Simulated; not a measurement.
Geometry optimisation: input, command and trajectory.

```yaml
crystal:
  lattice:
    - [-6.8227155016, 6.8227155016, 0.0]
    - [-6.8227155016, 0.0, 6.8227155016]
    - [0.0, 6.8227155016, 6.8227155016]
  atoms:
    - { symbol: Mg, position: [0.9948613659, 1.0017145163, 0.3349219927] }
    - { symbol: Ga, position: [0.333007945, 0.999217625, 0.3327684556] }
    - { symbol: Ga, position: [0.9987418555, 0.3333853835, 0.3324936526] }
    - { symbol: Ga, position: [0.9986460996, 0.9989678689, 0.6670439453] }
    - { symbol: Ga, position: [0.6677084351, 0.9991450326, 0.3327403693] }
    - { symbol: Ga, position: [0.3330195958, 0.3332271922, 0.3333976052] }
    - { symbol: Ga, position: [0.3330236258, 0.9998755361, 0.6667553549] }
    - { symbol: Ga, position: [0.9987669223, 0.6680703046, 0.3325817641] }
    - { symbol: Ga, position: [0.9996297357, 0.3332269057, 0.6667079526] }
    - { symbol: Ga, position: [0.9987078356, 0.9990606133, 0.0015858875] }
    - { symbol: Ga, position: [0.667803278, 0.3334139575, 0.3325711564] }
    - { symbol: Ga, position: [0.6678740404, 0.9990066423, 0.6668840999] }
    - { symbol: Ga, position: [0.333159284, 0.66801563, 0.332613923] }
    - { symbol: Ga, position: [0.3330535512, 0.3332447375, 0.6667140344] }
    - { symbol: Ga, position: [0.3331711905, 0.9991341947, 0.0014615453] }
    - { symbol: Ga, position: [0.9987293901, 0.6682596119, 0.6667489552] }
    - { symbol: Ga, position: [0.9987808583, 0.3334520079, 0.0015636318] }
    - { symbol: Ga, position: [0.6665114758, 0.6666759141, 0.332980311] }
    - { symbol: Ga, position: [0.6666133503, 0.3329620592, 0.6664163024] }
    - { symbol: Ga, position: [0.666328031, 0.9995044821, 1.0002473963] }
    - { symbol: Ga, position: [0.3327015006, 0.6668409359, 0.6664288555] }
    - { symbol: Ga, position: [0.3326247181, 0.3329180416, 0.0003509377] }
    - { symbol: Ga, position: [0.998941121, 0.6667208069, 1.0003195415] }
    - { symbol: Ga, position: [0.6667286322, 0.6669496288, 0.6663316497] }
    - { symbol: Ga, position: [0.6666359712, 0.3329994219, 0.0003165187] }
    - { symbol: Ga, position: [0.3327450683, 0.6668706899, 0.0003293757] }
    - { symbol: Ga, position: [0.6666287523, 0.666805707, 1.0000514571] }
    - { symbol: "N", position: [0.9076852279, 0.9108602727, 0.2504545566] }
    - { symbol: "N", position: [0.2649151499, 0.9125304053, 0.2434081749] }
    - { symbol: "N", position: [0.9140772719, 0.2585541835, 0.2455255222] }
    - { symbol: "N", position: [0.9112040857, 0.9140000916, 0.5930322334] }
    - { symbol: "N", position: [0.58290982, 0.9165094075, 0.2500666386] }
    - { symbol: "N", position: [0.2496499279, 0.2498845075, 0.2502997122] }
    - { symbol: "N", position: [0.2495684594, 0.9167702182, 0.5834663115] }
    - { symbol: "N", position: [0.9163505041, 0.5830927927, 0.2501137027] }
    - { symbol: "N", position: [0.9165260582, 0.2498264302, 0.5833461132] }
    - { symbol: "N", position: [0.9161924389, 0.9165720609, 0.9168019501] }
    - { symbol: "N", position: [0.5828862234, 0.2498760071, 0.2501787922] }
    - { symbol: "N", position: [0.582781956, 0.9167917368, 0.5833777551] }
    - { symbol: "N", position: [0.2496929316, 0.5830128182, 0.2502553718] }
    - { symbol: "N", position: [0.249726366, 0.2498749031, 0.5833651593] }
    - { symbol: "N", position: [0.2496096568, 0.9168043579, 0.9165250696] }
    - { symbol: "N", position: [0.9166272916, 0.5830052094, 0.5833294991] }
    - { symbol: "N", position: [0.9165472597, 0.2498935729, 0.916543325] }
    - { symbol: "N", position: [0.5831276695, 0.5832495467, 0.2499446554] }
    - { symbol: "N", position: [0.5829374959, 0.2498847889, 0.5833183794] }
    - { symbol: "N", position: [0.5829824749, 0.9166193712, 0.9166898767] }
    - { symbol: "N", position: [0.249685653, 0.5830728876, 0.583319495] }
    - { symbol: "N", position: [0.2496389317, 0.2498888076, 0.9165059407] }
    - { symbol: "N", position: [0.9164243919, 0.5832361661, 0.9165824478] }
    - { symbol: "N", position: [0.5829733398, 0.5832765683, 0.5833669575] }
    - { symbol: "N", position: [0.5829553278, 0.2499190863, 0.9167515043] }
    - { symbol: "N", position: [0.249469136, 0.5833329153, 0.9167978309] }
    - { symbol: "N", position: [0.5830047373, 0.5833183435, 0.9167314998] }
  host:
    lattice:
      - [0.0, 2.2742385005, 2.2742385005]
      - [2.2742385005, 0.0, 2.2742385005]
      - [2.2742385005, 2.2742385005, 0.0]
    atoms:
      - { symbol: Ga, position: [0.0, 0.0, 0.0] }
      - { symbol: "N", position: [0.25, 0.25, 0.25] }
total_charge: -1
basis:
  ecutwfc: 420
  xc_grid: 2
kpoints:
  mp_grid: { grid: [2, 2, 2], shift: [0.0, 0.0, 0.0] }
hamiltonian:
  xc: pbe
scf:
  occupations: { method: gaussian, width: 0.01 }
output:
  forces: true
  stress: false
  eigenvalues: true
  charged_corrections:
    defect_position: [1.0, 1.0, 0.33333333]
    epsilon: [[10.9987, 0.0, 0.0], [0.0, 10.9987, 0.0], [0.0, 0.0, 10.9987]]
  write_density: true
  write_potential: true
  elf: true
  volumetric_format: npy
relax:
  adjacent_minimum: "off"
  f_tol: 0.025
  max_steps: 45
```

```bash
dft run input.yaml --threads 8 --pin off --max-ram 20480MiB --backend cpu --events-out ev --progress --plain --runs-dir out
```

These are results of DFT PBE, scalar-relativistic, plane waves, PAW, not measurements.

The cell holds a point defect: Mg on a Ga site (a), charge −1.

Of 4 frames 3 are shown, positions in Å and forces in eV/Å; the SCF threshold varies from step to step.

```xyz
54
Lattice="-6.8227 6.8227 0.0000 -6.8227 0.0000 6.8227 0.0000 6.8227 6.8227" Properties=species:S:1:pos:R:3:forces:R:3 pbc="T T T" step=1 free_energy_over_end_meV_per_atom=1.44
Mg  -13.6221    9.0727    9.1195   -0.1868    0.2716   -0.5147
Ga   -9.0894    4.5424    9.0878   -0.0134   -0.0227   -0.2438
Ga   -9.0887    9.0826    4.5431    0.0517   -0.2010   -0.0968
Ga  -13.6292   11.3645   11.3667    0.2020   -0.0840   -0.0757
Ga  -11.3725    6.8258    9.0871    0.2727   -0.2277    0.0021
Ga   -4.5456    4.5468    4.5482   -0.0256   -0.0327   -0.0424
Ga   -9.0940    6.8212   11.3709    0.0144    0.0327   -0.0413
Ga  -11.3724    9.0834    6.8272    0.0954   -0.0911   -0.0353
Ga   -9.0937   11.3689    6.8223    0.0116   -0.0298    0.0271
Ga  -13.6302    6.8247    6.8271    0.3403    0.1510    0.1658
Ga   -6.8310    6.8253    4.5438   -0.2261    0.0195   -0.0535
Ga  -11.3727    9.1067   11.3659    0.0950    0.0964    0.0758
Ga   -6.8307    4.5424    6.8270   -0.2376   -0.0473    0.0179
Ga   -4.5460    6.8211    6.8224   -0.0181    0.0367    0.0299
Ga   -9.0899    2.2831    6.8268   -0.0840    0.1074   -0.0616
Ga  -11.3734   11.3631    9.1084   -0.0371   -0.0587    0.1744
Ga   -9.0894    6.8251    2.2857   -0.0288   -0.0002    0.0938
Ga   -9.0960    6.8192    6.8204   -0.0930   -0.1098   -0.0465
Ga   -6.8198    9.0949    6.8185    0.0044   -0.0002   -0.0294
Ga  -11.3655   11.3706   13.6437    0.1197    0.0767   -0.0462
Ga   -6.8196    6.8168    9.0965   -0.0042   -0.0340    0.0048
Ga   -4.5408    2.2718    2.2738    0.0467    0.0057    0.0023
Ga  -11.3643   13.6404   11.3737    0.0586   -0.0464    0.0671
Ga   -9.0993    9.0951    9.0966   -0.0432   -0.0106    0.0030
Ga   -6.8202    4.5504    2.2741    0.0123    0.0340    0.0061
Ga   -6.8201    2.2725    4.5521    0.0046    0.0026    0.0387
Ga   -9.0976   11.3713   11.3725   -0.0578    0.0547    0.1087
N   -12.4074    7.9017    7.9233   -0.9354    0.1909   -0.2451
N    -8.0334    3.4681    7.8866    0.6517   -0.2732    0.5431
N    -8.0005    7.9116    3.4392    0.0411    0.0467    0.2467
N   -12.4528   10.2630   10.2821   -0.1927    0.2342   -0.0989
N   -10.2301    5.6832    7.9592   -0.0050   -0.0006    0.1238
N    -3.4082    3.4110    3.4126   -0.0481    0.0074    0.0444
N    -7.9576    5.6836   10.2357    0.0152    0.0176    0.0245
N   -10.2303    7.9585    5.6847    0.0401    0.0870   -0.0552
N    -7.9577   10.2332    5.6845   -0.0158    0.0133    0.0353
N   -12.5044   12.5060   12.5086   -0.0970   -0.0017   -0.0180
N    -5.6817    5.6838    3.4117    0.0178   -0.0542    0.0440
N   -10.2312    7.9564   10.2352    0.1025   -0.0331    0.0809
N    -5.6813    3.4110    5.6852    0.0194   -0.0115   -0.0143
N    -3.4086    5.6839    5.6850    0.0052   -0.0028    0.0082
N    -7.9581    7.9562   12.5083    0.0383   -0.0324   -0.0019
N   -10.2316   10.2338    7.9576    0.0819    0.0598   -0.0265
N    -7.9583   12.5067    7.9583    0.0083   -0.0299   -0.0342
N    -7.9579    5.6838    5.6846    0.1109    0.0589   -0.0547
N    -5.6821    7.9570    5.6847    0.0150   -0.0360    0.0482
N   -10.2314   10.2318   12.5081   -0.0540   -0.1010   -0.0610
N    -5.6817    5.6834    7.9580    0.0171    0.0178    0.0069
N    -3.4081    7.9563    7.9580   -0.0725   -0.0502   -0.0256
N   -10.2318   12.5061   10.2328   -0.0083   -0.0067   -0.0817
N    -7.9570    7.9576    7.9597    0.0303    0.0373    0.0253
N    -5.6825   10.2321    7.9599   -0.0378   -0.0294    0.0232
N    -5.6820    7.9571   10.2350   -0.0263    0.0243   -0.0308
N    -7.9575   10.2323   10.2344    0.0244   -0.0252   -0.0371
54
Lattice="-6.8227 6.8227 0.0000 -6.8227 0.0000 6.8227 0.0000 6.8227 6.8227" Properties=species:S:1:pos:R:3:forces:R:3 pbc="T T T" step=3 free_energy_over_end_meV_per_atom=0.00
Mg  -13.6415    9.0943    9.0965    0.0004   -0.0003   -0.0002
Ga   -9.0858    4.5387    9.0784    0.0000   -0.0008   -0.0004
Ga   -9.0858    9.0760    4.5409   -0.0007    0.0020   -0.0004
Ga  -13.6232   11.3613   11.3636   -0.0016    0.0010    0.0011
Ga  -11.3745    6.8272    9.0782    0.0024   -0.0013    0.0032
Ga   -4.5455    4.5448    4.5470   -0.0002   -0.0006    0.0010
Ga   -9.0921    6.8211   11.3697    0.0026   -0.0013    0.0015
Ga  -11.3745    9.0761    6.8295    0.0026    0.0014   -0.0008
Ga   -9.0920   11.3675    6.8233    0.0012    0.0008   -0.0008
Ga  -13.6234    6.8272    6.8295    0.0008   -0.0009   -0.0005
Ga   -6.8370    6.8272    4.5409    0.0023   -0.0006   -0.0002
Ga  -11.3744    9.1126   11.3636    0.0004   -0.0030    0.0001
Ga   -6.8369    4.5386    6.8295    0.0002    0.0008   -0.0017
Ga   -4.5455    6.8211    6.8233   -0.0012   -0.0013   -0.0001
Ga   -9.0858    2.2898    6.8296   -0.0012   -0.0016   -0.0017
Ga  -11.3744   11.3613    9.1148    0.0012    0.0008   -0.0019
Ga   -9.0858    6.8272    2.2921   -0.0015   -0.0016   -0.0033
Ga   -9.0977    6.8153    6.8177    0.0001    0.0002   -0.0005
Ga   -6.8188    9.0943    6.8162    0.0000   -0.0001    0.0004
Ga  -11.3625   11.3732   13.6404   -0.0001   -0.0001   -0.0002
Ga   -6.8187    6.8139    9.0965   -0.0001    0.0005   -0.0001
Ga   -4.5384    2.2715    2.2738   -0.0008    0.0001   -0.0001
Ga  -11.3625   13.6381   11.3755    0.0004   -0.0001    0.0000
Ga   -9.0992    9.0943    9.0965    0.0009    0.0000    0.0001
Ga   -6.8188    4.5519    2.2738    0.0003   -0.0006    0.0000
Ga   -6.8188    2.2716    4.5542    0.0002    0.0000   -0.0007
Ga   -9.0977   11.3732   11.3755   -0.0002    0.0001   -0.0004
N   -12.4640    7.9168    7.9190   -0.0025    0.0012    0.0012
N    -7.9961    3.4490    7.9191    0.0002    0.0001    0.0023
N    -7.9962    7.9167    3.4513    0.0019    0.0021   -0.0003
N   -12.4640   10.2718   10.2740   -0.0013   -0.0019   -0.0010
N   -10.2300    5.6829    7.9616   -0.0010    0.0008   -0.0002
N    -3.4070    3.4101    3.4124    0.0008   -0.0001    0.0010
N    -7.9573    5.6825   10.2351   -0.0006    0.0006    0.0012
N   -10.2301    7.9593    5.6852   -0.0011   -0.0005    0.0010
N    -7.9574   10.2329    5.6848   -0.0001    0.0002    0.0000
N   -12.5065   12.5056   12.5079   -0.0004    0.0001   -0.0001
N    -5.6801    5.6832    3.4125   -0.0005    0.0018   -0.0006
N   -10.2303    7.9556   10.2352   -0.0037    0.0010   -0.0018
N    -5.6802    3.4102    5.6855    0.0006    0.0007   -0.0002
N    -3.4074    5.6829    5.6852   -0.0001    0.0001    0.0000
N    -7.9573    7.9556   12.5083   -0.0022   -0.0001   -0.0005
N   -10.2304   10.2329    7.9579   -0.0020   -0.0009    0.0003
N    -7.9573   12.5060    7.9579   -0.0015    0.0001    0.0008
N    -7.9537    5.6829    5.6851    0.0000   -0.0008    0.0012
N    -5.6802    7.9556    5.6848    0.0004    0.0007   -0.0009
N   -10.2301   10.2292   12.5079    0.0010    0.0006    0.0010
N    -5.6802    5.6825    7.9579    0.0015    0.0005   -0.0001
N    -3.4071    7.9556    7.9579    0.0019    0.0000    0.0011
N   -10.2301   12.5056   10.2315    0.0003    0.0002    0.0008
N    -7.9562    7.9569    7.9592   -0.0002   -0.0003   -0.0004
N    -5.6814   10.2317    7.9592    0.0002    0.0004   -0.0004
N    -5.6813    7.9569   10.2339    0.0002   -0.0003    0.0002
N    -7.9562   10.2317   10.2339   -0.0001    0.0004    0.0004
54
Lattice="-6.8227 6.8227 0.0000 -6.8227 0.0000 6.8227 0.0000 6.8227 6.8227" Properties=species:S:1:pos:R:3:forces:R:3 pbc="T T T" step=4 free_energy_over_end_meV_per_atom=0.00
Mg  -13.6415    9.0943    9.0965    0.0005   -0.0004    0.0002
Ga   -9.0858    4.5387    9.0784    0.0000   -0.0008   -0.0003
Ga   -9.0858    9.0760    4.5409   -0.0007    0.0021   -0.0004
Ga  -13.6232   11.3613   11.3636   -0.0017    0.0011    0.0012
Ga  -11.3745    6.8272    9.0782    0.0025   -0.0012    0.0031
Ga   -4.5455    4.5448    4.5470   -0.0001   -0.0006    0.0010
Ga   -9.0921    6.8211   11.3697    0.0026   -0.0014    0.0016
Ga  -11.3745    9.0761    6.8295    0.0026    0.0014   -0.0008
Ga   -9.0920   11.3675    6.8233    0.0012    0.0009   -0.0008
Ga  -13.6234    6.8272    6.8295    0.0007   -0.0009   -0.0006
Ga   -6.8370    6.8272    4.5409    0.0023   -0.0007   -0.0001
Ga  -11.3744    9.1126   11.3636    0.0004   -0.0030    0.0001
Ga   -6.8369    4.5386    6.8295    0.0002    0.0009   -0.0017
Ga   -4.5455    6.8211    6.8233   -0.0012   -0.0014   -0.0001
Ga   -9.0858    2.2898    6.8296   -0.0012   -0.0016   -0.0018
Ga  -11.3744   11.3613    9.1148    0.0012    0.0008   -0.0021
Ga   -9.0858    6.8272    2.2921   -0.0015   -0.0017   -0.0034
Ga   -9.0977    6.8153    6.8177    0.0002    0.0002   -0.0005
Ga   -6.8188    9.0943    6.8162    0.0000   -0.0001    0.0005
Ga  -11.3625   11.3732   13.6404   -0.0001   -0.0002   -0.0002
Ga   -6.8187    6.8139    9.0965   -0.0001    0.0006   -0.0001
Ga   -4.5384    2.2715    2.2738   -0.0009    0.0001   -0.0001
Ga  -11.3625   13.6381   11.3755    0.0003    0.0000    0.0000
Ga   -9.0992    9.0943    9.0965    0.0010    0.0000    0.0000
Ga   -6.8188    4.5519    2.2738    0.0002   -0.0007   -0.0001
Ga   -6.8188    2.2716    4.5542    0.0002    0.0000   -0.0007
Ga   -9.0977   11.3732   11.3755   -0.0001    0.0000   -0.0003
N   -12.4640    7.9168    7.9190   -0.0024    0.0013    0.0013
N    -7.9961    3.4490    7.9191    0.0001    0.0001    0.0023
N    -7.9962    7.9167    3.4513    0.0020    0.0022   -0.0004
N   -12.4640   10.2718   10.2740   -0.0014   -0.0020   -0.0010
N   -10.2300    5.6829    7.9616   -0.0009    0.0008   -0.0001
N    -3.4070    3.4101    3.4124    0.0008   -0.0001    0.0010
N    -7.9573    5.6825   10.2351   -0.0006    0.0006    0.0012
N   -10.2301    7.9593    5.6852   -0.0011   -0.0005    0.0009
N    -7.9574   10.2329    5.6848   -0.0001    0.0002    0.0000
N   -12.5065   12.5056   12.5079   -0.0004    0.0001   -0.0001
N    -5.6801    5.6832    3.4125   -0.0005    0.0017   -0.0006
N   -10.2303    7.9556   10.2352   -0.0036    0.0010   -0.0018
N    -5.6802    3.4102    5.6855    0.0006    0.0007   -0.0001
N    -3.4074    5.6829    5.6852    0.0000    0.0000    0.0000
N    -7.9573    7.9556   12.5083   -0.0022    0.0000   -0.0005
N   -10.2304   10.2329    7.9579   -0.0020   -0.0008    0.0003
N    -7.9573   12.5060    7.9579   -0.0016    0.0001    0.0008
N    -7.9537    5.6829    5.6851    0.0000   -0.0008    0.0013
N    -5.6802    7.9556    5.6848    0.0004    0.0007   -0.0009
N   -10.2301   10.2292   12.5079    0.0010    0.0005    0.0010
N    -5.6802    5.6825    7.9579    0.0015    0.0005   -0.0001
N    -3.4071    7.9556    7.9579    0.0019    0.0000    0.0010
N   -10.2301   12.5056   10.2315    0.0003    0.0003    0.0007
N    -7.9562    7.9569    7.9592   -0.0002   -0.0003   -0.0003
N    -5.6814   10.2317    7.9592    0.0002    0.0003   -0.0003
N    -5.6813    7.9569   10.2339    0.0002   -0.0003    0.0002
N    -7.9562   10.2317   10.2339   -0.0001    0.0003    0.0003
```

The run took 2.1 min on 8 threads of Intel(R) Xeon(R) Processor @ 2.50GHz (Skylake/Cascade Lake), with other jobs on the host, peak memory 6.5 GiB.